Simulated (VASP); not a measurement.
# ZrS (Fm-3m) in VASP: settings compared

The runs below take ZrS through single point, relaxation of cell and atoms, with PBE, LDA, PBEsol, RPBE.

Program: VASP 6.6.1. These are calculated values, not measurements. Logs are shortened: lines on timing, memory, paths and dates and some standing lists are left out, and cuts for length are marked.

**1. The structure**

It takes space group Fm-3m (No. 225, cubic). The conventional cell has a = 5.250 Å, b = 5.250 Å, c = 5.250 Å, α = 90.00°, β = 90.00°, γ = 90.00°. Zr (site symmetry m-3m) has 6 S at 2.62 Å as nearest neighbours. S (site symmetry m-3m) is surrounded by 6 Zr at 2.62 Å.

**2. Single point, PBE**

Input file run.py:

```python
from ase.calculators.vasp import Vasp
from ase.dft.bandgap import bandgap
from ase.io import read

atoms = read('ZrS.xyz')
calc = Vasp(
    directory='calc',
    xc='pbe',
    pp='PBE',
    setups='recommended',
    prec='Accurate',
    encut=520,
    ediff=1e-06,
    ismear=0,
    sigma=0.02,
    lreal=False,
    lasph=True,
    nelm=80,
    algo='Normal',
    isif=2,
    lwave=False,
    lcharg=False,
    kpts=[9, 9, 9],
    gamma=True,
    nbands=16,
)
atoms.calc = calc

print('energy (eV):', atoms.get_potential_energy())
print('free energy (eV):', atoms.get_potential_energy(force_consistent=True))
print('forces (eV/A):')
print(atoms.get_forces())
print('stress (eV/A^3, Voigt):', atoms.get_stress())
print('Fermi level (eV):', calc.get_fermi_level())
gap, top, bottom = bandgap(calc)
print('band gap (eV):', gap, 'from (spin, k, band)', top, 'to', bottom)
```

Input file ZrS.xyz:

```xyz
2
Lattice="0.0000000000 2.6250000000 2.6250000000 2.6250000000 0.0000000000 2.6250000000 2.6250000000 2.6250000000 0.0000000000" Properties=species:S:1:pos:R:3 pbc="T T T"
Zr     0.0000000000      0.0000000000      0.0000000000
S      2.6250000000      2.6250000000      2.6250000000
```

Potentials or basis: VASP PAW PBE potentials, release 64 (Zr_sv, S).

Command:

```
$ python run.py
```

The log of the run:

```text
energy (eV): -15.40318719
free energy (eV): -15.40352579
forces (eV/A):
[[ 0.  0.  0.]
 [ 0. -0. -0.]]
stress (eV/A^3, Voigt): [ 0.01041569  0.01041569  0.01041569  0.          0.         -0.        ]
Fermi level (eV): 10.70255291
band gap (eV): 0.0 from (spin, k, band) (None, None, None) to (None, None, None)
```

OUTCAR:

```text
ENCUT = 520.000000
   EDIFF = 1.00e-06
   GGA = PE
   PREC = Accurate
   ISIF = 2
   ISMEAR = 0
   NELM = 80
   LASPH = .TRUE.
   LREAL = .FALSE.

 ion  position               nearest neighbor table
   1  0.000  0.000  0.000-   2 2.62   2 2.62   2 2.62   2 2.62   2 2.62   2 2.62
   2  0.500  0.500  0.500-   1 2.62   1 2.62   1 2.62   1 2.62   1 2.62   1 2.62

  LATTYP: Found a face centered cubic cell.
 ALAT       =     5.2500000000

  Lattice vectors:

 A1 = (   0.0000000000,   2.6250000000,   2.6250000000)
 A2 = (   2.6250000000,   0.0000000000,   2.6250000000)
 A3 = (   2.6250000000,   2.6250000000,   0.0000000000)

Analysis of symmetry for initial positions (statically):
=====================================================================
 Subroutine PRICEL returns:
 Original cell was already a primitive cell.

 Routine SETGRP: Setting up the symmetry group for a
 face centered cubic supercell.

 Subroutine GETGRP returns: Found 48 space group operations
 (whereof 48 operations were pure point group operations)
 out of a pool of 48 trial point group operations.

The static configuration has the point symmetry O_h .

Analysis of symmetry for dynamics (positions and initial velocities):
=====================================================================
 Subroutine PRICEL returns:
 Original cell was already a primitive cell.

 Routine SETGRP: Setting up the symmetry group for a
 face centered cubic supercell.

 Subroutine GETGRP returns: Found 48 space group operations
 (whereof 48 operations were pure point group operations)
 out of a pool of 48 trial point group operations.

The dynamic configuration has the point symmetry O_h .

 Subroutine INISYM returns: Found 48 space group operations
 (whereof 48 operations are pure point group operations),
 and found     1 'primitive' translations

----------------------------------------------------------------------------------------

                                     Primitive cell

  volume of cell :      36.1758

  direct lattice vectors                    reciprocal lattice vectors
     0.000000000  2.625000000  2.625000000    -0.190476190  0.190476190  0.190476190
     2.625000000  0.000000000  2.625000000     0.190476190 -0.190476190  0.190476190
     2.625000000  2.625000000  0.000000000     0.190476190  0.190476190 -0.190476190

  length of vectors
     3.712310601  3.712310601  3.712310601     0.329914440  0.329914440  0.329914440

  position of ions in fractional coordinates (direct lattice)
     0.000000000  0.000000000  0.000000000
     0.500000000  0.500000000  0.500000000

  ion indices of the primitive-cell ions
   primitive index   ion index
                 1           1
                 2           2

----------------------------------------------------------------------------------------

 KPOINTS: KPOINTS created by Atomic Simulation Env

Automatic generation of k-mesh.
 Grid dimensions read from file:
 generate k-points for:    9    9    9

 Generating k-lattice:

  Cartesian coordinates                     Fractional coordinates (reciprocal lattice)
    -0.021164021  0.021164021  0.021164021     0.111111111  0.000000000  0.000000000
     0.021164021 -0.021164021  0.021164021     0.000000000  0.111111111  0.000000000
     0.021164021  0.021164021 -0.021164021     0.000000000  0.000000000  0.111111111

  Length of vectors
     0.036657160  0.036657160  0.036657160

  Shift w.r.t. Gamma in fractional coordinates (k-lattice)
     0.000000000  0.000000000  0.000000000

 Subroutine IBZKPT returns following result:
 ===========================================

 Found     35 irreducible k-points:

 Following reciprocal coordinates:
            Coordinates               Weight
  0.000000  0.000000  0.000000      1.000000
  0.111111  0.000000  0.000000      8.000000
  0.222222  0.000000  0.000000      8.000000
  0.333333  0.000000  0.000000      8.000000
  0.444444  0.000000  0.000000      8.000000
  0.111111  0.111111  0.000000      6.000000
[... 27 lines left out ...]
 -0.333333  0.444444  0.111111     24.000000
 -0.333333  0.444444  0.222222     24.000000
   k-points           NKPTS =     35   k-points in BZ     NKDIM =     35   number of bands    NBANDS=     16
   number of dos      NEDOS =    301   number of ions     NIONS =      2
   total plane-waves  NPLWV =  21952
   dimension x,y,z NGX =    28 NGY =   28 NGZ =   28
   dimension x,y,z NGXF=    56 NGYF=   56 NGZF=   56
   ions per type =               1   1
   NGX,Y,Z   is equivalent  to a cutoff of  12.54, 12.54, 12.54 a.u.
   NGXF,Y,Z  is equivalent  to a cutoff of  25.08, 25.08, 25.08 a.u.
 SYSTEM =  unknown system
   PREC   = accura    normal or accurate (medium, high low for compatibility)
   ISTART =      0    job   : 0-new  1-cont  2-samecut
   ICHARG =      2    charge: 1-file 2-atom 10-const
   ISPIN  =      1    spin polarized calculation?
   LNONCOLLINEAR =      F non collinear calculations
   LSORBIT =      F    spin-orbit coupling
   LASPH  =      T    aspherical Exc in radial PAW
   ENCUT  =  520.0 eV  38.22 Ry    6.18 a.u.   6.90  6.90  6.90*2*pi/ulx,y,z
   NELM   =     80;   NELMIN=  2; NELMDL= -5     # of ELM steps
   EDIFF  = 0.1E-05   stopping-criterion for ELM
   LREAL  =      F    real-space projection
   EDIFFG = 0.1E-04   stopping-criterion for IOM
   NSW    =      0    number of steps for IOM
   IBRION =     -1    ionic relax: 0-MD 1-quasi-New 2-CG
   NFREE  =      0    steps in history (QN), initial steepest desc. (CG)
   ISIF   =      2    stress and relaxation
   ISYM   =      2    0-nonsym 1-usesym 2-fastsym
   POTIM  = 0.5000    time-step for ionic-motion
   TEBEG  =    0.0;   TEEND  =   0.0 temperature during run
   PSTRESS=    0.0 pullay stress
   NELECT =      18.0000    total number of electrons
   NUPDOWN=      -1.0000    fix difference up-down
   EMIN   =  10.00;   EMAX   =-10.00  energy-range for DOS
   EFERMI =   0.00;   METHOD = LEGACY
   ISMEAR =     0;   SIGMA  =   0.02  broadening in eV -4-tet -1-fermi 0-gaus
   EFERMI_NEDOS =   21; number of points for ismear=-14 and -15
   IALGO  =     38    algorithm
   IMIX   =      4    mixing-type and parameters
     AMIX     =   0.40;   BMIX     =  1.00
     AMIX_MAG =   1.60;   BMIX_MAG =  1.00
  volume/ion in A,a.u.               =      18.09       122.06
  Fermi-wavevector in a.u.,A,eV,Ry     =   1.297258  2.451462 22.896950  1.682878
  Thomas-Fermi vector in A             =   2.428662
   LORBIT       =      0    0 simple, 1 ext, 2 COOP (PROOUT), +10 PAW based schemes
   GGA     = PE    functional components
   LHFCALC =     F    Hartree Fock is set to
   AEXX    =    0.0000 exact exchange contribution
   IVDW    =     0    specifies the selected vdW correction
   LEPSILON=     F    determine dielectric tensor
   LRPA    =     F    only Hartree local field effects (RPA)
 non-spin polarized calculation
 Gauss-broadening in eV      SIGMA  =   0.02
  energy-cutoff  :      520.00
  volume of cell :       36.18
 maximum number of plane-waves:       984
   NGX = 13   NGY = 13   NGZ = 13

 number of electron      18.0000000 magnetization

 Free energy of the ion-electron system (eV)
  ---------------------------------------------------
  ext. energy  EPLUGINS =         0.00000000
  ---------------------------------------------------
  free energy    TOTEN  =       -15.40352579 eV

  energy without entropy =      -15.40284860  energy(sigma->0) =      -15.40318719

 E-fermi :  10.7026     XC(G=0): -11.3186

 val. band max:       10.5937982688   @ k =   0.4444   0.1111   0.0000
 cond. band min:      10.7086445250   @ k =  -0.4444   0.2222   0.1111
 fundamental gap:      0.1148462562
 Fermi energy:        10.7025529053

 k-point     1 :       0.0000    0.0000    0.0000
  band No.  band energies     occupation
      1     -39.2854      2.00000
      2     -17.2527      2.00000
      3     -17.2527      2.00000
      4     -17.2527      2.00000
      5      -5.1356      2.00000
      6       7.1681      2.00000
[... 8 lines left out ...]
     15      17.9288      0.00000
     16      22.9894      0.00000
[... 628 lines left out ...]
 k-point    35 :      -0.3333    0.4444    0.2222
  band No.  band energies     occupation
      1     -39.2521      2.00000
      2     -17.4649      2.00000
      3     -17.4222      2.00000
      4     -17.3613      2.00000
      5      -3.9886      2.00000
      6       4.3259      2.00000
[... 8 lines left out ...]
     15      18.3090      0.00000
     16      18.9549      0.00000

------------------------ aborting loop because EDIFF is reached ----------------------------------------

  FORCE on cell =-STRESS in cart. coord.  units (eV):
  Direction    XX          YY          ZZ          XY          YZ          ZX
  --------------------------------------------------------------------------------------
  -------------------------------------------------------------------------------------
  Total       -0.3767954     -0.3767954     -0.3767954      0.0000000      0.0000000     -0.0000000
  in kB      -16.6877700    -16.6877700    -16.6877700      0.0000000      0.0000000     -0.0000000
  external PRESSURE =     -16.6877700 kB  Pullay stress =       0.0000000 kB

 VOLUME and BASIS-vectors are now :
 -----------------------------------------------------------------------------
  energy-cutoff  :      520.00
  volume of cell :       36.18
      direct lattice vectors                 reciprocal lattice vectors
     0.000000000  2.625000000  2.625000000    -0.190476190  0.190476190  0.190476190
     2.625000000  0.000000000  2.625000000     0.190476190 -0.190476190  0.190476190
     2.625000000  2.625000000  0.000000000     0.190476190  0.190476190 -0.190476190

 POSITION                                       TOTAL-FORCE (eV/Angst)
 -----------------------------------------------------------------------------------
      0.00000      0.00000      0.00000         0.000000      0.000000      0.000000
      2.62500      2.62500      2.62500         0.000000     -0.000000     -0.000000
 -----------------------------------------------------------------------------------
    total drift:                                0.000000      0.000000      0.000000

  FREE ENERGIE OF THE ION-ELECTRON SYSTEM (eV)
  ---------------------------------------------------
  free  energy   TOTEN  =       -15.4035257850 eV

  energy  without entropy=      -15.4028485973  energy(sigma->0) =      -15.40318719
```

INCAR:

```text
ENCUT = 520.000000
SIGMA = 0.020000
EDIFF = 1.00e-06
ALGO = Normal
GGA = PE
PREC = Accurate
ISIF = 2
ISMEAR = 0
NBANDS = 16
NELM = 80
LASPH = .TRUE.
LCHARG = .FALSE.
LWAVE = .FALSE.
LREAL = .FALSE.
```

Run time: 15 s. Hardware: 1 thread of Intel Xeon 6975P-C (Granite Rapids), shared host; peak memory 0.15 GiB.

What came out:

* Free energy: -15.4035 eV
* Pressure: -1.7 GPa
* Band gap on the k mesh: none (metal or under the smearing width)

**3. Relaxation of cell and atoms, LDA**

Input file INCAR:

```
PREC = Accurate
ENCUT = 600
EDIFF = 1E-7
ISMEAR = -1
SIGMA = 0.05
LREAL = F
LASPH = T
NELM = 60
ALGO = Fast
ISIF = 3
LWAVE = F
LCHARG = F
IBRION = 2
NSW = 40
EDIFFG = -0.01
```

Input file KPOINTS:

```
regular mesh
0
Gamma
  9 9 9
```

Input file POSCAR:

```
ZrS
1.0
    0.0000000000      2.6250000000      2.6250000000
    2.6250000000      0.0000000000      2.6250000000
    2.6250000000      2.6250000000      0.0000000000
Zr S
1 1
Direct
    0.0000000000      0.0000000000      0.0000000000
    0.5000000000      0.5000000000      0.5000000000
```

Potentials or basis: VASP PAW LDA potentials, release 64 (Zr_sv, S).

Command:

```
$ cat potpaw_LDA.64/Zr_sv/POTCAR potpaw_LDA.64/S/POTCAR > POTCAR
$ mpirun -np 1 vasp_std > vasp.out
```

It took 77 s on 1 thread of Intel Xeon 6975P-C (Granite Rapids), shared host; peak memory 0.16 GiB.

Results (log left out):

* Free energy: -17.1636 eV
* Relaxed volume: 16.94 Å³/atom
* Relaxed cell: a = 3.632 Å, b = 3.632 Å, c = 3.632 Å, α = 60.00°, β = 60.00°, γ = 60.00°
* Space group after relaxing (to 0.05 Å): Fm-3m (No. 225)
* Energy gained by relaxing: 33.8 meV/atom
* Ionic steps: 4
* Pressure after relaxing: 0.0 GPa

Step by step:
```
step  energy change (eV)  largest force (eV/Å)  pressure (GPa)  volume (Å³)
   1              0.0000                0.0000           -8.86        36.18
   2              0.0528                0.0000           15.45        31.19
   3             -0.0675                0.0000           -0.20        33.92
   4             -0.0675                0.0000            0.00        33.87
```

Final structure:
```xyz
2
Lattice="0.0000 2.5681 2.5681 2.5681 0.0000 2.5681 2.5681 2.5681 0.0000" Properties=species:S:1:pos:R:3 pbc="T T T"
Zr    2.5681    5.1362    2.5681
S     2.5681    2.5681    2.5681
```

Levels at points of the mesh, in eV from the Fermi level:
| k point | band 7 | band 8 | band 9 | band 10 | band 11 | band 12 |
| --- | --- | --- | --- | --- | --- | --- |
| (0.00, 0.00, 0.00) | -3.43 | -3.43 | -1.45 | -1.45 | -1.45 | -0.71 |

Caveat: the bands computed are all filled at some k points, so no gap is given. LDA usually gives volumes a few per cent too small.

**4. Relaxation of cell and atoms, PBE**

Edit INCAR of step 3 so:

```diff
@@ -12,2 +12,3 @@
 LCHARG = F
+GGA = PE
 IBRION = 2
```

KPOINTS is that of step 3.

POSCAR is that of step 3.

Potentials or basis: VASP PAW PBE potentials, release 64 (Zr_sv, S).

Command:

```
$ cat potpaw_PBE.64/Zr_sv/POTCAR potpaw_PBE.64/S/POTCAR > POTCAR
$ mpirun -np 1 vasp_std > vasp.out
```

It took 87 s on 1 thread of Intel Xeon 6975P-C (Granite Rapids), shared host; peak memory 0.18 GiB.

The run converged. Its results:

| Item | Value |
| --- | --- |
| Free energy | -15.4119 eV |
| Relaxed volume | 17.87 Å³/atom |
| Relaxed cell | a = 3.697 Å, b = 3.697 Å, c = 3.697 Å, α = 60.00°, β = 60.00°, γ = 60.00° |
| Space group after relaxing (to 0.05 Å) | Fm-3m (No. 225) |
| Energy gained by relaxing | 1.1 meV/atom |
| Ionic steps | 3 |
| Pressure after relaxing | 0.0 GPa |

The path:
| step | energy change (eV) | largest force (eV/Å) | pressure (GPa) | volume (Å³) |
| --- | --- | --- | --- | --- |
| 1 | 0.0000 | 0.0000 | -1.60 | 36.18 |
| 2 | 0.0007 | 0.0000 | 1.92 | 35.24 |
| 3 | -0.0022 | 0.0000 | 0.00 | 35.73 |

Final structure:
```xyz
2
Lattice="0.0000 2.6143 2.6143 2.6143 0.0000 2.6143 2.6143 2.6143 0.0000" Properties=species:S:1:pos:R:3 pbc="T T T"
Zr    0.0000    0.0000    0.0000
S     2.6143    2.6143    2.6143
```

Levels at points of the mesh, in eV from the Fermi level:
```tsv
k point	band 7	band 8	band 9	band 10	band 11	band 12
(0.00, 0.00, 0.00)	-3.52	-3.52	-1.32	-1.32	-1.32	-0.64
```

Caveat: the bands computed are all filled at some k points, so no gap is given.

**5. Relaxation of cell and atoms, PBEsol**

Edit INCAR of step 4 so:

```diff
@@ -12,3 +12,3 @@
 LCHARG = F
-GGA = PE
+GGA = PS
 IBRION = 2
```

KPOINTS is that of step 4.

POSCAR is that of step 4.

Command:

```
$ cat potpaw_PBE.64/Zr_sv/POTCAR potpaw_PBE.64/S/POTCAR > POTCAR
$ mpirun -np 1 vasp_std > vasp.out
```

It took 68 s on 1 thread of Intel Xeon 6975P-C (Granite Rapids), shared host; peak memory 0.18 GiB.

It converged, with:

```
Free energy                            : -16.5147 eV
Relaxed volume                         : 17.27 Å³/atom
Relaxed cell                           : a = 3.655 Å, b = 3.655 Å, c = 3.655 Å, α = 60.00°, β = 60.00°, γ = 60.00°
Space group after relaxing (to 0.05 Å) : Fm-3m (No. 225)
Energy gained by relaxing              : 16.9 meV/atom
Ionic steps                            : 3
Pressure after relaxing                : -0.1 GPa
```

Step by step:
```
step  energy change (eV)  largest force (eV/Å)  pressure (GPa)  volume (Å³)
   1              0.0000                0.0000           -6.26        36.18
   2              0.0205                0.0000            9.59        32.60
   3             -0.0338                0.0000           -0.09        34.54
```

Final structure:
```cif
data_structure
_symmetry_space_group_name_H-M 'P 1'
_symmetry_Int_Tables_number 1
_cell_length_a 3.6554
_cell_length_b 3.6554
_cell_length_c 3.6554
_cell_angle_alpha 60.000
_cell_angle_beta 60.000
_cell_angle_gamma 60.000
_cell_volume 34.54
loop_
_atom_site_label
_atom_site_type_symbol
_atom_site_fract_x
_atom_site_fract_y
_atom_site_fract_z
_atom_site_occupancy
Zr1 Zr 0.00000 0.00000 0.00000 1
S1 S 0.50000 0.50000 0.50000 1
```

Levels at points of the mesh, in eV from the Fermi level:
```csv
k point,band 6,band 7,band 8,band 9,band 10,band 11,band 12,band 13
"(0.00, 0.00, 0.00)",-3.46,-3.46,-3.46,-1.40,-1.40,-1.40,-0.68,-0.68
```

Caveat: the bands computed are all filled at some k points, so no gap is given; the PAW data sets were made with another functional, which shifts forces and pressure a little.

**6. Relaxation of cell and atoms, RPBE**

Edit INCAR of step 5 so:

```diff
@@ -12,3 +12,3 @@
 LCHARG = F
-GGA = PS
+GGA = RP
 IBRION = 2
```

KPOINTS is that of step 5.

POSCAR is that of step 5.

Potentials or basis: VASP PAW PBE potentials, release 64 (Zr_sv, S).

Command:

```
$ cat potpaw_PBE.64/Zr_sv/POTCAR potpaw_PBE.64/S/POTCAR > POTCAR
$ mpirun -np 1 vasp_std > vasp.out
```

It took 57 s on 1 thread of Intel Xeon 6975P-C (Granite Rapids), shared host; peak memory 0.18 GiB.

Results (log left out):

```
Free energy                            : -14.5347 eV
Relaxed volume                         : 18.20 Å³/atom
Relaxed cell                           : a = 3.720 Å, b = 3.720 Å, c = 3.720 Å, α = 60.00°, β = 60.00°, γ = 60.00°
Space group after relaxing (to 0.05 Å) : Fm-3m (No. 225)
Energy gained by relaxing              : 0.3 meV/atom
Ionic steps                            : 3
Pressure after relaxing                : 0.0 GPa
```

The path:
| step | energy change (eV) | largest force (eV/Å) | pressure (GPa) | volume (Å³) |
| --- | --- | --- | --- | --- |
| 1 | 0.0000 | 0.0000 | 0.79 | 36.18 |
| 2 | 0.0001 | 0.0000 | -0.82 | 36.65 |
| 3 | -0.0006 | 0.0000 | 0.04 | 36.40 |

Final structure:
```
Zr S
1.0
     0.00000    2.63047    2.63047
     2.63047    0.00000    2.63047
     2.63047    2.63047    0.00000
Zr S
1 1
Cartesian
  0.0000 0.0000 0.0000
  2.6305 2.6305 2.6305
```

Levels at points of the mesh, in eV from the Fermi level:
```csv
k point,band 7,band 8,band 9,band 10,band 11,band 12
"(0.00, 0.00, 0.00)",-3.54,-3.54,-1.28,-1.28,-1.28,-0.62
```

Caveat: the bands computed are all filled at some k points, so no gap is given; the PAW data sets were made with another functional, which shifts forces and pressure a little. Zero-point motion and thermal expansion aren't in these numbers.

**7. The runs side by side**

| task | level | potentials or basis | cell | cutoff (eV) | smearing | pressure (GPa) | relaxed volume (Å³/atom) |
| --- | --- | --- | --- | --- | --- | --- | --- |
| single point | PBE | VASP PAW PBE potentials, release 64 (Zr_sv, S) | as given | 520 | gaussian 0.02 eV | -1.7 | - |
| relaxation of cell and atoms | LDA | VASP PAW LDA potentials, release 64 (Zr_sv, S) | relaxed | 600 | fermi-dirac 0.05 eV | 0.0 | 16.94 |
| relaxation of cell and atoms | PBE | VASP PAW PBE potentials, release 64 (Zr_sv, S) | relaxed | 600 | fermi-dirac 0.05 eV | 0.0 | 17.87 |
| relaxation of cell and atoms | PBEsol | VASP PAW PBE potentials, release 64 (Zr_sv, S) | relaxed | 600 | fermi-dirac 0.05 eV | -0.1 | 17.27 |
| relaxation of cell and atoms | RPBE | VASP PAW PBE potentials, release 64 (Zr_sv, S) | relaxed | 600 | fermi-dirac 0.05 eV | 0.0 | 18.20 |

Alike in all rows: no spin polarisation; k mesh 9 × 9 × 9.

Caveats: the bands computed are all filled at some k points, so no gap is given (some runs); the PAW data sets were made with another functional, which shifts forces and pressure a little (some runs).

Total energies depend on the potentials used, so only differences within one code and one set of settings carry meaning.
